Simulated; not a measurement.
Set up this calculation, as the native input.

```
Task                                : band structure
Functional                          : LDA
Potentials or basis                 : built-in PAW
Cutoff                              : 420 eV (not typed: the program's choice for these potentials)
k mesh                              : 9 × 6 × 7
Occupations                         : fermi-dirac, width 0.05 eV
Spin                                : no spin polarisation
Path                                : [["G", "X", "S", "Y", "G", "Z", "U", "R", "T", "Z"], ["Y", "T"], ["U", "X"], ["S", "R"]]
Points for each segment of the path : 14
```

B2Ru:

```xyz
6
Lattice="2.8650 0.0000 0.0000 0.0000 4.6450 0.0000 0.0000 0.0000 4.0450" Properties=species:S:1:pos:R:3 pbc="T T T"
Ru    1.4325    2.3225    0.6100
Ru    0.0000    0.0000    3.4350
B     1.4325    3.2097    2.5848
B     1.4325    1.4353    2.5848
B     0.0000    0.8872    1.4602
B     0.0000    3.7578    1.4602
```

These files were run (other wordings do the same):

input.yaml

```yaml
crystal:
  lattice:
    - [2.865, 0.0, 0.0]
    - [0.0, 4.645, 0.0]
    - [0.0, 0.0, 4.045]
  atoms:
    - { symbol: Ru, position: [0.5, 0.5, 0.1508] }
    - { symbol: Ru, position: [0.0, 0.0, 0.8492] }
    - { symbol: B, position: [0.5, 0.691, 0.639] }
    - { symbol: B, position: [0.5, 0.309, 0.639] }
    - { symbol: B, position: [0.0, 0.191, 0.361] }
    - { symbol: B, position: [0.0, 0.809, 0.361] }
hamiltonian:
  xc: lda
  pseudopotentials: { kind: paw }
kpoints:
  mp_grid: { grid: [9, 6, 7] }
  band_path:
    path:
      - [[0.0, 0.0, 0.0], [-0.5, 0.0, 0.0], [-0.5, 0.0, -0.5], [0.0, 0.0, -0.5], [0.0, 0.0, 0.0], [0.0, -0.5, 0.0], [-0.5, -0.5, 0.0], [-0.5, -0.5, -0.5], [0.0, -0.5, -0.5], [0.0, -0.5, 0.0]]
      - [[0.0, 0.0, -0.5], [0.0, -0.5, -0.5]]
      - [[-0.5, -0.5, 0.0], [-0.5, 0.0, 0.0]]
      - [[-0.5, 0.0, -0.5], [-0.5, -0.5, -0.5]]
    npoints: 14
scf:
  occupations: { method: fermi_dirac, width: 0.05 }
  n_extra_bands: 15
output:
  forces: true
  stress: true
  eigenvalues: true
  fatbands: true
```

Potentials or basis: built-in PAW.

Command:

```console
$ dft run input.yaml --threads 2 --pin off --max-ram 5632MiB --backend cpu --events-out ev --progress --plain --runs-dir out
```

It gave:

```yaml
Pressure: -10.5 GPa
Largest_force: 0.460 eV/Å
Band_gap_on_the_k_mesh: none (metal or under the smearing width)
```

Caveat: the PAW data sets come from PBE, with cores solved anew for the run's functional, which leaves a small shift of forces and pressure.

Wall time 35 s on 2 threads of Intel(R) Xeon(R) Processor @ 2.50GHz (Skylake/Cascade Lake), with other jobs on the host, peak memory 0.42 GiB.
